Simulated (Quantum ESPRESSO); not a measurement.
# BePd (Pm-3m) in Quantum ESPRESSO: equation of state

How stiff is BePd in PBE, and what volume does it want? The cell is scaled to several volumes.

Program: Quantum ESPRESSO 7.5. These are calculated values, not measurements. Logs are shortened: lines on timing, memory, paths and dates and some standing lists are left out, and cuts for length are marked.

## 1. The structure

It takes space group Pm-3m (No. 221, cubic). Conventional cell: a = 2.813 Å, b = 2.813 Å, c = 2.813 Å, α = 90.00°, β = 90.00°, γ = 90.00°. Around Pd (site symmetry m-3m) lie 8 Be at 2.44 Å. Be (site symmetry m-3m) has 8 Pd at 2.44 Å as nearest neighbours.

## 2. Single point, PBE, 10.46 Å³/atom

The input, pw.in:

```
&CONTROL
  calculation = 'scf'
  prefix = 'pwscf'
  outdir = './tmp'
  pseudo_dir = './pseudo'
  tprnfor = .true.
  tstress = .true.
  disk_io = 'nowf'
/
&SYSTEM
  ibrav = 0
  nat = 2
  ntyp = 2
  ecutwfc = 60
  ecutrho = 440
  nbnd = 18
  occupations = 'smearing'
  smearing = 'fd'
  degauss = 0.00367493
/
&ELECTRONS
  conv_thr = 4d-10
  electron_maxstep = 120
  mixing_beta = 0.5
/
ATOMIC_SPECIES
Pd   106.4200 Pd_ONCV_PBE-1.0.oncvpsp.upf
Be     9.0122 be_pbe_v1.4.uspp.F.UPF
CELL_PARAMETERS angstrom
   2.7555757238    0.0000000000    0.0000000000
   0.0000000000    2.7555757238    0.0000000000
   0.0000000000    0.0000000000    2.7555757238
ATOMIC_POSITIONS crystal
Pd     0.5000000000    0.5000000000    0.5000000000
Be     0.0000000000    0.0000000000    0.0000000000
K_POINTS automatic
9 9 9 0 0 0
```

Potentials or basis: SSSP 1.3 efficiency PBE.

Launch:

```
OMP_NUM_THREADS=1 pw.x -in pw.in > pw.out
```

pw.out:

```text
This program is part of the open-source Quantum ESPRESSO suite
     for quantum simulation of materials; please cite
[... 9 lines left out ...]
     --------------------
     sticks:   dense  smooth     PW     G-vecs:    dense   smooth      PW
     Sum         949     517    161                22119     8829    1551

     Using Slab Decomposition

     bravais-lattice index     =            0
     lattice parameter (alat)  =       5.2073  a.u.
     unit-cell volume          =     141.1997 (a.u.)^3
     number of atoms/cell      =            2
     number of atomic types    =            2
     number of electrons       =        22.00
     number of Kohn-Sham states=           18
     kinetic-energy cutoff     =      60.0000  Ry
     charge density cutoff     =     440.0000  Ry
     scf convergence threshold =      4.0E-10
     mixing beta               =       0.5000
     number of iterations used =            8  plain     mixing
     Exchange-correlation=  SLA  PW   PBX  PBC
                           (   1   4   3   4   0   0   0)

     celldm(1)=   5.207283  celldm(2)=   0.000000  celldm(3)=   0.000000
     celldm(4)=   0.000000  celldm(5)=   0.000000  celldm(6)=   0.000000

     crystal axes: (cart. coord. in units of alat)
               a(1) = (   1.000000   0.000000   0.000000 )
               a(2) = (   0.000000   1.000000   0.000000 )
               a(3) = (   0.000000   0.000000   1.000000 )

     reciprocal axes: (cart. coord. in units 2 pi/alat)
               b(1) = (  1.000000  0.000000  0.000000 )
               b(2) = (  0.000000  1.000000  0.000000 )
               b(3) = (  0.000000  0.000000  1.000000 )

     PseudoPot. # 1 for Pd read from file:
     Pd_ONCV_PBE-1.0.oncvpsp.upf
     Pseudo is Norm-conserving, Zval = 18.0
     Generated using ONCVPSP code by D. R. Hamann
     Using radial grid of 1410 points,  6 beta functions with:
                l(1) =   0
                l(2) =   0
                l(3) =   1
                l(4) =   1
                l(5) =   2
                l(6) =   2

     PseudoPot. # 2 for Be read from file:
     be_pbe_v1.4.uspp.F.UPF
     Pseudo is Ultrasoft, Zval =  4.0
     Generated by new atomic code, or converted to UPF format
     Using radial grid of  769 points,  6 beta functions with:
                l(1) =   0
                l(2) =   0
                l(3) =   0
                l(4) =   1
                l(5) =   1
                l(6) =   2
     Q(r) pseudized with 10 coefficients,  rinner =    1.000   1.000   1.000
                                                       1.000   1.000

     atomic species   valence    mass     pseudopotential
     Pd               18.00   106.42000     Pd( 1.00)
     Be                4.00     9.01220     Be( 1.00)

     48 Sym. Ops., with inversion, found

   Cartesian axes

     site n.     atom                  positions (alat units)
         1        Pd     tau(   1) = (   0.5000000   0.5000000   0.5000000  )
         2        Be     tau(   2) = (   0.0000000   0.0000000   0.0000000  )

     number of k points=    35  Fermi-Dirac smearing, width (Ry)=  0.0037
                       cart. coord. in units 2pi/alat
        k(    1) = (   0.0000000   0.0000000   0.0000000), wk =   0.0027435
        k(    2) = (   0.0000000   0.0000000   0.1111111), wk =   0.0164609
        k(    3) = (   0.0000000   0.0000000   0.2222222), wk =   0.0164609
        k(    4) = (   0.0000000   0.0000000   0.3333333), wk =   0.0164609
        k(    5) = (   0.0000000   0.0000000   0.4444444), wk =   0.0164609
        k(    6) = (   0.0000000   0.1111111   0.1111111), wk =   0.0329218
[... 27 lines left out ...]
        k(   34) = (   0.3333333   0.4444444   0.4444444), wk =   0.0658436
        k(   35) = (   0.4444444   0.4444444   0.4444444), wk =   0.0219479

     Dense  grid:    22119 G-vectors     FFT dimensions: (  36,  36,  36)

     Smooth grid:     8829 G-vectors     FFT dimensions: (  25,  25,  25)

     Initial potential from superposition of free atoms

     starting charge      21.9995, renormalised to      22.0000
     Starting wfcs are   15 randomized atomic wfcs +    3 random wfcs

     Self-consistent Calculation

     iteration #  1     ecut=    60.00 Ry     beta= 0.50
     Davidson diagonalization with overlap
     ethr =  1.00E-02,  avg # of iterations =  4.5

     Threshold (ethr) on eigenvalues was too large:
     Diagonalizing with lowered threshold

     Davidson diagonalization with overlap
     ethr =  2.48E-05,  avg # of iterations =  3.1

     total energy              =    -281.53135514 Ry
     estimated scf accuracy    <       0.00534496 Ry

     iteration #  2     ecut=    60.00 Ry     beta= 0.50
     Davidson diagonalization with overlap
     ethr =  2.43E-05,  avg # of iterations =  1.9

     total energy              =    -281.53205872 Ry
     estimated scf accuracy    <       0.00176551 Ry

     iteration #  3     ecut=    60.00 Ry     beta= 0.50
     Davidson diagonalization with overlap
     ethr =  8.03E-06,  avg # of iterations =  1.9

     total energy              =    -281.53237348 Ry
     estimated scf accuracy    <       0.00021510 Ry
[... 19 lines left out ...]
     total energy              =    -281.53240383 Ry
     estimated scf accuracy    <          7.9E-09 Ry

     iteration #  7     ecut=    60.00 Ry     beta= 0.50
     Davidson diagonalization with overlap
     ethr =  3.59E-11,  avg # of iterations =  2.0

     total energy              =    -281.53240383 Ry
     estimated scf accuracy    <          9.9E-10 Ry

     iteration #  8     ecut=    60.00 Ry     beta= 0.50
     Davidson diagonalization with overlap
     ethr =  4.51E-12,  avg # of iterations =  2.0

     End of self-consistent calculation

          k = 0.0000 0.0000 0.0000 (  1141 PWs)   bands (ev):

   -81.6280 -66.9671 -32.5966 -32.5966 -32.5966   8.6045  12.6821  12.6821
    16.2671  16.2671  16.2671  24.2433  24.2433  24.2433  33.4495  33.4495
    36.7069  42.9854

          k = 0.0000 0.0000 0.1111 (  1109 PWs)   bands (ev):

   -81.6279 -66.9650 -32.6230 -32.5943 -32.5943   8.8506  12.7405  12.8180
    16.0151  16.0151  16.2852  23.3721  24.7185  24.7185  33.0177  34.2675
    36.8726  42.1907

          k = 0.0000 0.0000 0.2222 (  1113 PWs)   bands (ev):

   -81.6277 -66.9596 -32.6898 -32.5885 -32.5885   9.5232  12.8925  13.1756
    15.4566  15.4566  16.3315  21.6037  25.9462  25.9462  32.0135  35.0306
    37.7889  39.3148
[... 181 lines left out ...]
          k = 0.3333 0.4444 0.4444 (  1099 PWs)   bands (ev):

   -81.6265 -66.9183 -32.7719 -32.7715 -32.7198  11.7834  12.3240  12.3660
    16.1714  17.1905  20.7075  21.9916  24.3721  25.1390  26.2908  29.0481
    29.1437  35.8727

          k = 0.4444 0.4444 0.4444 (  1082 PWs)   bands (ev):

   -81.6264 -66.9144 -32.7666 -32.7660 -32.7660  11.8554  11.9467  11.9467
    17.2330  17.2330  22.4366  23.9730  24.1345  24.1345  26.6595  26.6595
    27.3614  33.8192

     the Fermi energy is    18.8729 ev

!    total energy              =    -281.53240383 Ry
     estimated scf accuracy    <          5.2E-12 Ry
     smearing contrib. (-TS)   =      -0.00051465 Ry
     internal energy E=F+TS    =    -281.53188918 Ry

     The total energy is F=E-TS. E is the sum of the following terms:
     one-electron contribution =    -103.54459638 Ry
     hartree contribution      =      59.46392928 Ry
     xc contribution           =     -30.01870252 Ry
     ewald contribution        =    -207.43251956 Ry

     convergence has been achieved in   8 iterations

     Forces acting on atoms (cartesian axes, Ry/au):

     atom    1 type  1   force =     0.00000000    0.00000000    0.00000000
     atom    2 type  2   force =     0.00000000    0.00000000    0.00000000

     Total force =     0.000000     Total SCF correction =     0.000000

     Computing stress (Cartesian axis) and pressure

          total   stress  (Ry/bohr**3)                   (kbar)     P=      164.25
   0.00111652   0.00000000   0.00000000          164.25        0.00        0.00
   0.00000000   0.00111652   0.00000000            0.00      164.25        0.00
   0.00000000   0.00000000   0.00111652            0.00        0.00      164.25

=------------------------------------------------------------------------------=
   JOB DONE.
=------------------------------------------------------------------------------=
```

Wall time 8.3 s (1 thread of Arm Neoverse V1, shared host); peak memory 0.09 GiB.

What came out:

| Property | Result |
| --- | --- |
| Free energy | -3830.4435 eV |
| Pressure | 16.4 GPa |
| Band gap on the k mesh | none (metal or under the smearing width) |

## 3. Single point, PBE, 10.68 Å³/atom

Changes to pw.in since step 2:

```diff
@@ -29,5 +29,5 @@
 CELL_PARAMETERS angstrom
-   2.7555757238    0.0000000000    0.0000000000
-   0.0000000000    2.7555757238    0.0000000000
-   0.0000000000    0.0000000000    2.7555757238
+   2.7749818260    0.0000000000    0.0000000000
+   0.0000000000    2.7749818260    0.0000000000
+   0.0000000000    0.0000000000    2.7749818260
 ATOMIC_POSITIONS crystal
```

Potentials or basis: SSSP 1.3 efficiency PBE.

Launch:

```
OMP_NUM_THREADS=1 pw.x -in pw.in > pw.out
```

It took 7.5 s on 1 thread of Arm Neoverse V1, shared host; peak memory 0.09 GiB.

It converged, with:

```
Free energy            : -3830.4824 eV
Pressure               : 11.4 GPa
Band gap on the k mesh : none (metal or under the smearing width)
```

## 4. Single point, PBE, 10.91 Å³/atom

Changes to pw.in since step 3:

```diff
@@ -29,5 +29,5 @@
 CELL_PARAMETERS angstrom
-   2.7749818260    0.0000000000    0.0000000000
-   0.0000000000    2.7749818260    0.0000000000
-   0.0000000000    0.0000000000    2.7749818260
+   2.7941202365    0.0000000000    0.0000000000
+   0.0000000000    2.7941202365    0.0000000000
+   0.0000000000    0.0000000000    2.7941202365
 ATOMIC_POSITIONS crystal
```

Launch:

```
OMP_NUM_THREADS=1 pw.x -in pw.in > pw.out
```

Run time: 12 s. Hardware: 1 thread of Arm Neoverse V1, shared host; peak memory 0.09 GiB.

Results (log left out):

| Item | Value |
| --- | --- |
| Free energy | -3830.5082 eV |
| Pressure | 7.0 GPa |
| Band gap on the k mesh | none (metal or under the smearing width) |

## 5. Single point, PBE, 11.13 Å³/atom

Changes to pw.in since step 4:

```diff
@@ -29,5 +29,5 @@
 CELL_PARAMETERS angstrom
-   2.7941202365    0.0000000000    0.0000000000
-   0.0000000000    2.7941202365    0.0000000000
-   0.0000000000    0.0000000000    2.7941202365
+   2.8130000000    0.0000000000    0.0000000000
+   0.0000000000    2.8130000000    0.0000000000
+   0.0000000000    0.0000000000    2.8130000000
 ATOMIC_POSITIONS crystal
```

Launch:

```
OMP_NUM_THREADS=1 pw.x -in pw.in > pw.out
```

It took 11 s on 1 thread of Arm Neoverse V1, shared host; peak memory 0.09 GiB.

Results (log left out):

* Free energy: -3830.5222 eV
* Pressure: 3.0 GPa
* Band gap on the k mesh: none (metal or under the smearing width)

## 6. Single point, PBE, 11.35 Å³/atom

Changes to pw.in since step 5:

```diff
@@ -29,5 +29,5 @@
 CELL_PARAMETERS angstrom
-   2.8130000000    0.0000000000    0.0000000000
-   0.0000000000    2.8130000000    0.0000000000
-   0.0000000000    0.0000000000    2.8130000000
+   2.8316296820    0.0000000000    0.0000000000
+   0.0000000000    2.8316296820    0.0000000000
+   0.0000000000    0.0000000000    2.8316296820
 ATOMIC_POSITIONS crystal
```

Potentials or basis: SSSP 1.3 efficiency PBE.

Launch:

```
OMP_NUM_THREADS=1 pw.x -in pw.in > pw.out
```

It took 12 s on 1 thread of Arm Neoverse V1, shared host; peak memory 0.1 GiB.

The run converged. Its results:

* Free energy: -3830.5257 eV
* Pressure: -0.6 GPa
* Band gap on the k mesh: none (metal or under the smearing width)

## 7. Single point, PBE, 11.57 Å³/atom

Changes to pw.in since step 6:

```diff
@@ -29,5 +29,5 @@
 CELL_PARAMETERS angstrom
-   2.8316296820    0.0000000000    0.0000000000
-   0.0000000000    2.8316296820    0.0000000000
-   0.0000000000    0.0000000000    2.8316296820
+   2.8500174029    0.0000000000    0.0000000000
+   0.0000000000    2.8500174029    0.0000000000
+   0.0000000000    0.0000000000    2.8500174029
 ATOMIC_POSITIONS crystal
```

Launch:

```
OMP_NUM_THREADS=1 pw.x -in pw.in > pw.out
```

It took 12 s on 1 thread of Arm Neoverse V1, shared host; peak memory 0.1 GiB.

Results (log left out):

```yaml
Free_energy: -3830.5198 eV
Pressure: -3.8 GPa
Band_gap_on_the_k_mesh: none (metal or under the smearing width)
```

## 8. Single point, PBE, 11.80 Å³/atom

Changes to pw.in since step 7:

```diff
@@ -29,5 +29,5 @@
 CELL_PARAMETERS angstrom
-   2.8500174029    0.0000000000    0.0000000000
-   0.0000000000    2.8500174029    0.0000000000
-   0.0000000000    0.0000000000    2.8500174029
+   2.8681708695    0.0000000000    0.0000000000
+   0.0000000000    2.8681708695    0.0000000000
+   0.0000000000    0.0000000000    2.8681708695
 ATOMIC_POSITIONS crystal
```

Launch:

```
OMP_NUM_THREADS=1 pw.x -in pw.in > pw.out
```

Wall time 12 s (1 thread of Arm Neoverse V1, shared host); peak memory 0.1 GiB.

It converged, with:

```yaml
Free_energy: -3830.5054 eV
Pressure: -6.7 GPa
Band_gap_on_the_k_mesh: none (metal or under the smearing width)
```

## 9. Equation of state, PBE

Potentials or basis: SSSP 1.3 efficiency PBE.

This step only gathers the single runs of the series.

Results:

```yaml
Equilibrium_volume: 11.32 Å³/atom
Bulk_modulus: 175 GPa
Pressure_derivative_of_the_bulk_modulus: 4.6
```

Energy against volume, from the lowest point:
| volume (Å³/atom) | energy (meV/atom) |
| --- | --- |
| 10.462 | 41.11 |
| 10.684 | 21.65 |
| 10.907 | 8.75 |
| 11.130 | 1.74 |
| 11.352 | 0.00 |
| 11.575 | 2.96 |
| 11.797 | 10.16 |

PBE usually gives volumes a little too large and moduli too small. Zero-point motion and thermal expansion aren't in these numbers.
